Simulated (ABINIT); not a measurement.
# TiNb (Cmmm) in ABINIT: further runs, part 2 of 2

ABINIT 10.8.3 (patched build).

## Step 4: Single point, PBEsol

run.abi reads:

```
pp_dirpath "./"
pseudos "Nb.GGA_PBE-JTH.xml, Ti.GGA_PBE-JTH.xml"

acell 3*1.0
rprim
     3.1010489420    -4.3804710449     0.0000000000
     3.1010489420     4.3804710449     0.0000000000
     0.0000000000     0.0000000000     8.7795654731
ntypat 2
znucl 41 22
natom 2
typat 1 2
xred
     0.0000000000     0.0000000000     0.0000000000
     0.5000000000     0.5000000000     0.5000000000
chkprim 0
chksymtnons 0
tolsym 1.0e-6

ecut 16.0
pawecutdg 32.0
pawxcdev 0

kptopt 1
ngkpt 10 10 6
nshiftk 1
shiftk 0.0 0.0 0.0

ixc -116133

nband 17
occopt 3
tsmear 0.00183747

nstep 100
tolvrs 1.0e-9

iomode 3
prtwf 0
prtden 0
prteig 0
prtebands 0
```

Potentials or basis: JTH PAW PBE v2.0.

Started as:

```
> abinit run.abi > log 2>&1
```

run.abo:

```text
.Version 10.8.3 of ABINIT
 Symmetries : space group Cm m m (# 65); Bravais oC (1-face-center ortho.)
================================================================================
 Values of the parameters that define the memory need of the present run
     intxc =       0    ionmov =       0      iscf =      17    lmnmax =      18
     lnmax =       6     mgfft =      32  mpssoang =       3    mqgrid =    3001
     natom =       2  nloc_mem =       2    nspden =       1   nspinor =       1
    nsppol =       1      nsym =       8    n1xccc =       1    ntypat =       2
    occopt =       3   xclevel =       2
       mpw =         742          nfft =       12800          nkpt =         124
 PAW method is used; the additional fine FFT grid is defined by:
   mgfftf=        48    nfftf =     43200
================================================================================
================================================================================

--------------------------------------------------------------------------------
------------- Echo of variables that govern the present computation ------------
--------------------------------------------------------------------------------
 -outvars: echo values of preprocessed input variables --------
            acell      1.0000000000E+00  1.0000000000E+00  1.0000000000E+00 Bohr
              amu      9.29063800E+01  4.78800000E+01
          chkprim           0
      chksymtnons           0
             ecut      1.60000000E+01 Hartree
                       outvar_i_n : Printing only first  50 k-points.
              ixc     -116133
                       outvar_i_n : Printing only first  50 k-points.
         kptrlatt       10    0    0      0   10    0      0    0    6
          kptrlen      5.26773928E+01
            natom           2
            nband          17
            ngfft          20      20      32
          ngfftdg          30      30      48
             nkpt         124
            nstep         100
             nsym           8
           ntypat           2
                       prtocc : prtvol=0, do not print more k-points.
           occopt           3
        pawecutdg      3.20000000E+01 Hartree
         pawxcdev           0
           prtden           0
        prtebands           0
           prteig           0
            prtwf           0
            rprim      3.1010489420E+00 -4.3804710449E+00  0.0000000000E+00
                       3.1010489420E+00  4.3804710449E+00  0.0000000000E+00
                       0.0000000000E+00  0.0000000000E+00  8.7795654731E+00
          spgroup          65
           tolsym      1.00000000E-06
           tolvrs      1.00000000E-09
           tsmear      1.83747000E-03 Hartree
            typat      1  2
           useylm           1
                       outvars : Printing only first  50 k-points.
           xangst      0.0000000000E+00  0.0000000000E+00  0.0000000000E+00
                       1.6410044289E+00  0.0000000000E+00  2.3229729834E+00
            xcart      0.0000000000E+00  0.0000000000E+00  0.0000000000E+00
                       3.1010489420E+00  0.0000000000E+00  4.3897827365E+00
             xred      0.0000000000E+00  0.0000000000E+00  0.0000000000E+00
                       5.0000000000E-01  5.0000000000E-01  5.0000000000E-01
            znucl       41.00000   22.00000

================================================================================

 chkinp: Checking input parameters for consistency.

================================================================================
== DATASET  1 ==================================================================

--- !DatasetInfo
iteration_state: {dtset: 1, }
dimensions: {natom: 2, nkpt: 124, mband: 17, nsppol: 1, nspinor: 1, nspden: 1, mpw: 742, }
cutoff_energies: {ecut:  16.0, pawecutdg:  32.0, }
electrons: {nelect:   2.50000000E+01, charge:   0.00000000E+00, occopt:   3.00000000E+00, tsmear:   1.83747000E-03, }
[... 94 lines left out ...]
- [ -0.00000000E+00,  -0.00000000E+00,  -0.00000000E+00, ]
- [ -0.00000000E+00,  -0.00000000E+00,  -0.00000000E+00, ]
force_length_stats: {min:   0.00000000E+00, max:   0.00000000E+00, mean:   0.00000000E+00, }
...

 Integrated electronic density in atomic spheres:
 ------------------------------------------------
 Atom  Sphere_radius  Integrated_density
    1        2.22094         10.18080159
    2        2.30803         10.17949474

================================================================================

 ----iterations are completed or convergence reached----

 Mean square residual over all n,k,spin=   20.097E-07; max=  42.474E-05
 reduced coordinates (array xred) for    2 atoms
       0.000000000000      0.000000000000      0.000000000000
       0.500000000000      0.500000000000      0.500000000000
 rms dE/dt=  0.0000E+00; max dE/dt=  0.0000E+00; dE/dt below (all hartree)
    1       0.000000000000      0.000000000000      0.000000000000
    2       0.000000000000      0.000000000000      0.000000000000

 cartesian coordinates (angstrom) at end:
    1      0.00000000000000     0.00000000000000     0.00000000000000
    2      1.64100442888798     0.00000000000000     2.32297298342174

 cartesian forces (hartree/bohr) at end:
    1     -0.00000000000000    -0.00000000000000    -0.00000000000000
    2     -0.00000000000000    -0.00000000000000    -0.00000000000000
 frms,max,avg= 0.0000000E+00 0.0000000E+00   0.000E+00  0.000E+00  0.000E+00 h/b

 cartesian forces (eV/Angstrom) at end:
    1     -0.00000000000000    -0.00000000000000    -0.00000000000000
    2     -0.00000000000000    -0.00000000000000    -0.00000000000000
 frms,max,avg= 0.0000000E+00 0.0000000E+00   0.000E+00  0.000E+00  0.000E+00 e/A
 length scales=  1.000000000000  1.000000000000  1.000000000000 bohr
              =  0.529177210544  0.529177210544  0.529177210544 angstroms
 Fermi (or HOMO) energy (hartree) =   0.39143   Average Vxc (hartree)=  -0.43624
 Eigenvalues (hartree) for nkpt= 124  k points:
 kpt#   1, nband= 17, wtk=  0.00167, kpt=  0.0000  0.0000  0.0000 (reduced coord)
  -1.67519   -1.59820   -0.80912   -0.79899   -0.79563   -0.71786   -0.70238   -0.69463
   0.17259    0.27444    0.34806    0.41817    0.41842    0.41887    0.45356    0.49089
   0.49362
      occupation numbers for kpt#   1
   2.00000    2.00000    2.00000    2.00000    2.00000    2.00000    2.00000    2.00000
   2.00000    2.00000    2.00000    0.00000    0.00000    0.00000    0.00000    0.00000
   0.00000
 prteigrs : prtvol=0 or 1, do not print more k-points.

--- !EnergyTerms
iteration_state     : {dtset: 1, }
comment             : Components of total free energy in Hartree
kinetic             :  2.08935264509311E+01
hartree             :  2.01745988503415E+01
xc                  : -9.77078723043069E+00
Ewald energy        : -9.17488723500626E+01
psp_core            :  4.31351782912701E+00
local_psp           : -7.42830663700116E+01
PAW spherical_terms :  1.43059702127201E+01
internal            : -1.16115112607385E+02
'-kT*entropy'       : -1.09360220609416E-03
total_energy        : -1.16116206209591E+02
total_energy_eV     : -3.15968293658716E+03
...

--- !EnergyTermsDC
iteration_state     : {dtset: 1, }
comment             : '"Double-counting" decomposition of free energy'
band_energy         : -1.26811345719243E+01
Ewald energy        : -9.17488723500626E+01
psp_core            :  4.31351782912701E+00
xc_dc               : -1.85802280831017E+01
PAW spherical_terms :  2.58160468044384E+00
internal            : -1.16115112495518E+02
'-kT*entropy'       : -1.09360220609416E-03
total_energy_dc     : -1.16116206097724E+02
total_energy_dc_eV  : -3.15968293354310E+03
...

--- !EnergyTermsWithPAWCore
iteration_state     : {dtset: 1, }
comment             : 'Components of total free energy, including PAW core contributions'
Total energy        : -4.67076185903187E+03
Total energy DC     : -4.67076185892001E+03
Total energy (eV)   : -1.27097905009113E+05
Total energy DC (eV): -1.27097905006068E+05
...

 Cartesian components of stress tensor (hartree/bohr^3)
  sigma(1 1)=  2.20483253E-04  sigma(3 2)=  0.00000000E+00
  sigma(2 2)=  1.95177844E-04  sigma(3 1)=  0.00000000E+00
  sigma(3 3)=  1.87342539E-04  sigma(2 1)=  0.00000000E+00

-Cartesian components of stress tensor (GPa)         [Pressure= -5.9137E+00 GPa]
- sigma(1 1)=  6.48684127E+00  sigma(3 2)=  0.00000000E+00
- sigma(2 2)=  5.74233043E+00  sigma(3 1)=  0.00000000E+00
- sigma(3 3)=  5.51180780E+00  sigma(2 1)=  0.00000000E+00

== END DATASET(S) ==============================================================
================================================================================

 -outvars: echo values of variables after computation  --------
            acell      1.0000000000E+00  1.0000000000E+00  1.0000000000E+00 Bohr
           etotal     -1.1611620610E+02
            fcart     -0.0000000000E+00 -0.0000000000E+00 -0.0000000000E+00
                      -0.0000000000E+00 -0.0000000000E+00 -0.0000000000E+00
            rprim      3.1010489420E+00 -4.3804710449E+00  0.0000000000E+00
                       3.1010489420E+00  4.3804710449E+00  0.0000000000E+00
                       0.0000000000E+00  0.0000000000E+00  8.7795654731E+00
           strten      2.2048325343E-04  1.9517784411E-04  1.8734253925E-04
                       0.0000000000E+00  0.0000000000E+00  0.0000000000E+00
           xangst      0.0000000000E+00  0.0000000000E+00  0.0000000000E+00
                       1.6410044289E+00  0.0000000000E+00  2.3229729834E+00
             xred      0.0000000000E+00  0.0000000000E+00  0.0000000000E+00
                       5.0000000000E-01  5.0000000000E-01  5.0000000000E-01
 Calculation completed.
```

It took 33 s on 1 thread of Intel Xeon 6975P-C (Granite Rapids), shared host; peak memory 0.14 GiB.

What came out:

```
Free energy                                           : -3159.6829 eV
Pressure                                              : -5.9 GPa
Band gap on the k mesh                                : none (metal or under the smearing width)
Valence electrons inside the program's atomic spheres : Nb 10.18; Ti 10.18
```

Levels at points of the mesh, in eV from the Fermi level:
| k point | band 10 | band 11 | band 12 | band 13 | band 14 | band 15 |
| --- | --- | --- | --- | --- | --- | --- |
| (0.00, 0.00, 0.00) | -3.18 | -1.18 | 0.73 | 0.73 | 0.75 | 1.69 |
| (0.50, 0.00, 0.00) | -1.62 | -1.54 | -0.77 | -0.42 | 0.22 | 2.47 |
| (0.50, 0.50, 0.00) | -2.96 | -2.56 | -1.00 | 1.65 | 2.91 | 3.40 |
| (0.00, 0.00, 0.50) | -3.83 | -0.77 | -0.23 | 0.17 | 0.48 | 2.32 |
| (0.50, 0.00, 0.50) | -3.06 | -1.24 | -0.67 | 1.33 | 2.08 | 2.77 |
| (0.50, 0.50, 0.50) | -2.05 | -1.49 | -0.79 | 0.84 | 1.19 | 1.71 |

Caveat: the PAW data sets were made with another functional, which shifts forces and pressure a little.

## Step 5: The runs side by side

```csv
potentials or basis,cutoff (eV),fine-grid cutoff,gap on the mesh (eV),pressure (GPa)
PseudoDojo NC SR PBEsol v0.4.1 standard,1143,-,none,-5.7
PseudoDojo NC SR PBEsol v0.4 stringent,1143,-,none,-5.7
JTH PAW PBE v2.0,435,870.764 eV,none,-5.9
```

Alike in all rows: task single point; level PBEsol; no spin polarisation; cell as given; k mesh 10 × 10 × 6; smearing fermi-dirac 0.05 eV.

Caveats: the PAW data sets were made with another functional, which shifts forces and pressure a little (some runs).

Total energies depend on the potentials used, so only differences within one code and one set of settings carry meaning.
